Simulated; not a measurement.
Runs of the program on LaAg. Symmetry: Pm-3m, No. 221, cubic system. The conventional cell has a = 3.760 Å, b = 3.760 Å, c = 3.760 Å, α = 90.00°, β = 90.00°, γ = 90.00°. Around La (site symmetry m-3m) lie 8 Ag at 3.26 Å. Ag (site symmetry m-3m) has 8 La at 3.26 Å as nearest neighbours.

```tsv
task	potentials or basis	spin	cell	cutoff (eV)	pressure (GPa)	relaxed volume (Å³/atom)
band structure	all-electron LAPW, relativistic spinors	SOC, no magnetisation	as given	169	-0.2	-
band structure	all-electron LAPW, scalar-relativistic	off	as given	168	-0.2	-
relaxation of cell and atoms	all-electron LAPW, relativistic spinors	SOC, no magnetisation	relaxed	-	0.0	(a)
relaxation of cell and atoms	all-electron LAPW, scalar-relativistic	off	relaxed	-	0.0	26.50
```

Alike in all rows: level PBEsol; k mesh 5 × 5 × 5; smearing fermi-dirac 0.05 eV; basis error allowed 0.001 eV/atom.

Question: Estimate the missing entries.

Answer: (a) 26.47.

Caveats: the k mesh is thin for a metal, which can move the energy by tens of meV per atom.

Time and hardware: 4 timed runs behind this (inputs of 2 atoms) needed 6.2 to 59 s of wall time each, on 2 threads of Arm Neoverse V1. The hosts were shared, and the program was a development build.
